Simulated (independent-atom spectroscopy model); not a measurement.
**BiPd₂Pb: calculated X-ray and electron spectroscopy data**

Density 12.683 g/cm³ (from a cell in the Crystallography Open Database); formula mass 629 g/mol; mass fractions Bi 33.2 %, Pd 33.8 %, Pb 32.9 %.

**X-ray fluorescence.** Calculated with the Sherman equation for a thick sample under monochromatic light: primary fluorescence only, ideal detector. Only a fixed set of main lines is modelled (Kα, Kβ; from Sc Lℓ, Lη, Lα, Lβ1-4,6,15, Lγ1-3; from Gd Mα and Mβ, which are rough), and Siegbahn partners within 80 eV are merged at their weighted mean. Lines under 1 keV or 0.3 % are left out.

Conditions: 17.479 keV photons, incidence 30°, take-off 60° from the surface.

```csv
energy (keV),assignment,relative intensity,depth (μm)
2.347,"Pb Mα1,2",3.7,0.64
2.422,"Bi Mα1,2",4.3,0.68
2.444,Pb Mβ,2.3,0.69
2.525,Bi Mβ,2.1,0.57
2.838,"Pd Lα1,2",0.51,0.38
9.184,Pb Lℓ,4.5,2.2
9.419,Bi Lℓ,5.1,2.3
10.450,Pb Lα2,10.2,2.5
10.551,Pb Lα1,90.6,2.6
10.731,Bi Lα2,11.2,2.6
10.839,Bi Lα1,100.0,2.6
11.349,Pb Lη,1.7,2.8
11.712,Bi Lη,1.9,2.9
12.142,Pb Lβ6,1.5,2.9
12.307,Pb Lβ4,5.5,3.0
12.480,Bi Lβ6,1.7,3.0
12.614,Pb Lβ1,67.1,3.0
12.620,"Pb Lβ2,15",22.8,3.0
12.691,Bi Lβ4,5.9,3.0
12.794,Pb Lβ3,6.2,3.1
12.976,"Bi Lβ2,15",25.3,3.1
13.024,Bi Lβ1,74.2,3.1
13.211,Bi Lβ3,5.7,2.8
14.765,Pb Lγ1,12.5,2.8
15.097,Pb Lγ2,1.3,2.8
15.216,Pb Lγ3,1.5,2.7
15.248,Bi Lγ1,13.3,2.7
15.582,Bi Lγ2,1.4,2.8
15.709,Bi Lγ3,1.6,2.8
```

The depth is the 1/e sampling depth of each line in this geometry.

**Photoelectron survey.** Peak areas are calculated for a homogeneous solid (computed cross sections, dipole angular factors, TPP-2M paths, tabulated binding energies of the elements, no chemical shifts). The TPP-2M gap parameter is set to 0, which shortens the paths if the solid is an insulator. At this photon energy non-dipole terms are ignored and TPP-2M is extrapolated. Listed are full shells bound by more than 14 eV, with kinetic energy above 150 eV and area above 1 % of the strongest (a doublet is listed only if both partners pass the cuts on binding and kinetic energy, and then whole if its stronger partner passes 1 %); Auger lines and the 2s levels of N, O and F are left out, and shallow levels are bands in real solids.

Conditions: photon energy 2984.3 eV, 60° between source and analyser.

```csv
binding energy (eV),assignment,relative intensity
18.1,Pb 5d5/2,6.9
20.7,Pb 5d3/2,5.1
23.8,Bi 5d5/2,7.8
26.9,Bi 5d3/2,5.8
50.9,Pd 4p3/2,10.4
55.7,Pd 4p1/2,5.6
83.3,Pb 5p3/2,7.5
87.1,Pd 4s,6.2
92.6,Bi 5p3/2,8.0
106.4,Pb 5p1/2,3.5
119.0,Bi 5p1/2,3.7
136.9,Pb 4f7/2,22.5
141.7,Pb 4f5/2,18.0
147.0,Pb 5s,3.2
157.0,Bi 4f7/2,24.9
159.3,Bi 5s,3.4
162.3,Bi 4f5/2,19.9
335.2,Pd 3d5/2,34.2
340.5,Pd 3d3/2,24.0
412.2,Pb 4d5/2,52.7
434.3,Pb 4d3/2,37.6
440.1,Bi 4d5/2,54.9
464.0,Bi 4d3/2,39.1
532.3,Pd 3p3/2,57.8
559.9,Pd 3p1/2,30.4
643.5,Pb 4p3/2,32.9
671.6,Pd 3s,27.0
678.8,Bi 4p3/2,33.5
761.9,Pb 4p1/2,13.9
805.2,Bi 4p1/2,13.9
891.8,Pb 4s,10.8
939.0,Bi 4s,10.7
2484.0,Pb 3d5/2,100.0
2580.0,Bi 3d5/2,90.9
2586.0,Pb 3d3/2,60.6
2688.0,Bi 3d3/2,52.8
```

**Electron mean free paths.** Computed with TPP-2M (inelastic) and free-atom Dirac partial waves (elastic, transport); the effective attenuation length for overlayers is L = λ(1 − 0.738 ω) with albedo ω = λ/(λ + λ_tr). The TPP-2M gap parameter is set to 0, which shortens the paths if the solid is an insulator. Both formulas are extrapolated above 2 keV.

TPP-2M valence count per formula unit: 29; free-electron plasmon energy 22.0 eV.

```
energy (eV)  inelastic λ (nm)  elastic (nm)  transport (nm)  albedo  attenuation length (nm)
        100             0.477         0.242           0.760   0.386                    0.342
        152             0.530         0.292            1.08   0.328                    0.402
        300             0.736         0.418            1.58   0.317                    0.564
        500              1.01         0.565            1.99   0.337                    0.760
        700              1.27         0.675            2.49   0.339                    0.955
       1000              1.65         0.802            3.35   0.329                     1.25
       1200              1.88         0.874            4.03   0.319                     1.44
       4550              5.37          1.71            19.7   0.215                     4.52
```

**Photon attenuation.** Calculated by the mixture rule from the Elam, Ravel and Sieber tables (narrow beam).

```csv
hν (keV),μ/ρ (cm²/g),half-value layer (mm),photo (%),coherent (%),incoherent (%)
80,2.474,0.221,85.6,10.1,4.3
100,4.200,0.130,93.4,4.1,2.5
122.1,2.542,0.215,91.2,4.8,4.0
150,1.529,0.358,87.9,5.5,6.5
200,0.7680,0.712,81.2,6.6,12.2
340,0.2549,2.14,61.1,7.5,31.5
356,0.2349,2.33,58.9,7.4,33.6
511,0.1351,4.05,42.3,6.5,51.2
557,0.1210,4.52,38.6,6.1,55.3
686,0.09533,5.73,30.5,5.2,64.3
```
